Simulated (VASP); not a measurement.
# Energy difference of two geometries: plane-wave cutoff (eV) in 6 materials

VASP 6.6.1, energy difference of two geometries. Wanted: energy difference within 0.125 meV/atom.

Each entry is the loosest tested value from which on all tighter ones lie within half of the tolerance of the tightest run of that material's series.

| Material | Functional | Plane-wave cutoff (eV) |
|---|---|---|
| Sr (Im-3m) | LDA | 300 |
| CaSe (Fm-3m) | r2SCAN | 300 |
| TiAl₃ (I4/mmm) | RPBE | 480 |
| Cs₂AgBiBr₆ (Fm-3m) | SCAN | 520 |
| CaS (Fm-3m) | PBE | 560 |
| Li (Im-3m) | revPBE | 650 |

## The tuned input of one series: Cs₂AgBiBr₆ (Fm-3m), energy difference of two geometries

SCAN, energy difference of two geometries; PAW potentials Bi_d, Cs_sv, Ag, Br (PBE set).

INCAR:
```
SYSTEM = Cs2AgBiBr6
  METAGGA = SCAN
  ISMEAR = 0
  SIGMA = 0.03
  LWAVE = .False.
  LCHARG = .False.
  ISIF = 2
  PREC = Normal
  LASPH = .True.
  LREAL = .False.
  ALGO = Normal
  EDIFF = 0.001
  NELM = 120
  GGA_COMPAT = .False.
  ENCUT = 520
  EFERMI = MIDGAP
  LMIXTAU = .True.
  KPAR = 2
```

KPOINTS:
```
Automatic mesh
0
Gamma
  3 3 3
  0 0 0
```

POSCAR.step1:
```
Cs2AgBiBr6
1.0
    0.0000000000      5.6161000000      5.6161000000
    5.6161000000      0.0000000000      5.6161000000
    5.6161000000      5.6161000000      0.0000000000
Bi Cs Ag Br
1 2 1 6
Direct
    0.0000000000      0.0000000000      0.0000000000
    0.7500000000      0.7500000000      0.7500000000
    0.2500000000      0.2500000000      0.2500000000
    0.5000000000      0.5000000000      0.5000000000
    0.7494500000      0.7494500000      0.2505500000
    0.2505500000      0.2505500000      0.7494500000
    0.7494500000      0.2505500000      0.2505500000
    0.7494500000      0.2505500000      0.7494500000
    0.2505500000      0.7494500000      0.7494500000
    0.2505500000      0.7494500000      0.2505500000
```

POSCAR.step2:
```
Cs2AgBiBr6
1.0
    0.0000000000      5.6900045278      5.6900045278
    5.6900045278      0.0000000000      5.6900045278
    5.6900045278      5.6900045278      0.0000000000
Bi Cs Ag Br
1 2 1 6
Direct
    0.0000000000      0.0000000000      0.0000000000
    0.7500000000      0.7500000000      0.7500000000
    0.2500000000      0.2500000000      0.2500000000
    0.5000000000      0.5000000000      0.5000000000
    0.7494500000      0.7494500000      0.2505500000
    0.2505500000      0.2505500000      0.7494500000
    0.7494500000      0.2505500000      0.2505500000
    0.7494500000      0.2505500000      0.7494500000
    0.2505500000      0.7494500000      0.7494500000
    0.2505500000      0.7494500000      0.2505500000
```

Commands (each step's output is kept before the next begins):
```
cat potpaw_PBE.64/Bi_d/POTCAR potpaw_PBE.64/Cs_sv/POTCAR potpaw_PBE.64/Ag/POTCAR potpaw_PBE.64/Br/POTCAR > POTCAR
cp POSCAR.step1 POSCAR
mpirun -np 8 vasp_std > vasp.out
cp POSCAR.step2 POSCAR
mpirun -np 8 vasp_std > vasp.out
```

Wall time of the runs: revPBE relaxation, 8.7 min on one MPI rank; PBE relaxation (2 atoms), 10 min on one MPI rank; LDA relaxation, 14 min on one MPI rank; RPBE relaxation (4 atoms), 33 min on 8 MPI ranks; r2SCAN relaxation (2 atoms), 55 min on one MPI rank; SCAN relaxation (10 atoms), 2.2 h on 8 MPI ranks. They ran on various AMD EPYC and Intel Xeon processors. Each time covers all that its run computed. The hosts were shared with other jobs, which can slow a run.
